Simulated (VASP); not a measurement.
# Smearing width (eV) for one kind of calculation, how far the need varies

VASP 6.6.1, band structure, ISMEAR = 1. Wanted: band energies at the path's corners within 0.02 eV.

For each material the setting was tightened step by step while the others stayed fixed. A value counts as enough if it and every tighter one keep the quantity within half of the tolerance of the tightest run.

| Material | Functional | Smearing width (eV) |
|---|---|---|
| Pt (Fm-3m) | PBE | 0.1 |
| RuAl (Pm-3m) | PBE | 0.1 |
| Ru (P6_3/mmc) | PBE | 0.15 |
| Pb (P6_3/mmc) | PBEsol | 0.15 |
| Ta (Im-3m) | RPBE | 0.2 |
| Ca (Fm-3m) | PBEsol | 0.2 |
| Sr (Fm-3m) | RPBE | 0.2 |
| TiAl₃ (Pm-3m) | RPBE | 0.3 |

Timing: 8 timed runs behind this took 4.3 to 35 min of wall time each (median 9.7 min), on 1 to 4 MPI ranks of various AMD EPYC and Intel Xeon processors. The hosts were shared, so the times are rough.
